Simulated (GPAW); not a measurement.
Runs of GPAW 26.7.0 on HgS. It takes space group F-43m (No. 216, cubic). The conventional cell has a = 5.852 Å, b = 5.852 Å, c = 5.852 Å, α = 90.00°, β = 90.00°, γ = 90.00°. Around Hg (site symmetry -43m) lie 4 S at 2.53 Å. S (site symmetry -43m) has 4 Hg at 2.53 Å as nearest neighbours. Measurements of this composition are mostly on another form, of space group No. 152.

```tsv
task	level	potentials or basis	cell	k mesh	smearing	eigensolver	optimizer	fmax	max steps	convergence	gap on the mesh (eV)	pressure (GPa)	relaxed volume (Å³/atom)
relaxation of cell and atoms	BLYP+D4	PAW data sets generated in the run's folder for this functional, pw	relaxed	8 × 8 × 8	fermi-dirac 0.05 eV	davidson	FIRE	0.01 eV/Å	40	density=1e-05 forces=0.0001	none	0.0	26.81
relaxation of cell and atoms	PBEsol+D4	PAW data sets generated in the run's folder for this functional, pw	relaxed	8 × 8 × 8	fermi-dirac 0.05 eV	-	LBFGS	0.02 eV/Å	40	density=1e-05 forces=0.0001	none	0.0	(a)
relaxation of cell and atoms	RPBE+D4	the program's PAW data sets (release 1.2.1) made for this functional, pw	relaxed	8 × 8 × 8	fermi-dirac 0.05 eV	-	LBFGS	0.01 eV/Å	40	density=1e-05 forces=0.0001	none	0.0	26.13
single point	LDA	the program's PAW data sets (release 1.2.1) made for this functional, pw	as given	8 × 8 × 8	gaussian 0.1 eV	-	-	-	-	-	none	-0.9	-
relaxation of cell and atoms	RPBE+D3(BJ)	the program's PAW data sets (release 1.2.1) made for this functional, pw	relaxed	8 × 8 × 8	fermi-dirac 0.05 eV	-	LBFGS	0.01 eV/Å	100	density=1e-05 forces=0.0001	none	0.0	(b)
relaxation of cell and atoms	revPBE+D3(BJ)	the program's PAW data sets (release 1.2.1) made for this functional, pw	relaxed	8 × 8 × 8	fermi-dirac 0.05 eV	-	BFGS	0.02 eV/Å	40	density=1e-05 forces=0.0001	none	0.1	25.84
single point	LDA	the program's PAW data sets (release 1.2.1) made for this functional, pw	as given	8 × 8 × 8	gaussian 0.05 eV	-	-	-	-	-	none	-0.9	-
```

Alike in all rows: no spin polarisation; cutoff (eV) 600.

Problem. Estimate the missing entries.

Solution. (a) 25.11; (b) 24.16.

Caveats: the real-space grid changes only in steps as the cell moves (some runs); pairwise dispersion overbinds metals, which lowers pressure and volume (some runs).

A k mesh can miss the band edges, and the runs leave out spin-orbit coupling on Hg.

A gap of «none» marks a metal or a gap under the smearing width.

Runs at the PBE level aren't shown here.

Wall time of the runs with 2 atoms in the input: LDA single point (2 runs), 14 to 15 s each; revPBE+D3(BJ) cell relaxation, 40 s; RPBE+D3(BJ) cell relaxation, 48 s; PBEsol+D4 cell relaxation, 71 s; RPBE+D4 cell relaxation, 96 s; BLYP+D4 cell relaxation, 4.6 min. They ran on one thread of Arm Neoverse V2. Each time covers all that its run computed. The hosts were shared with other jobs, which can slow a run.
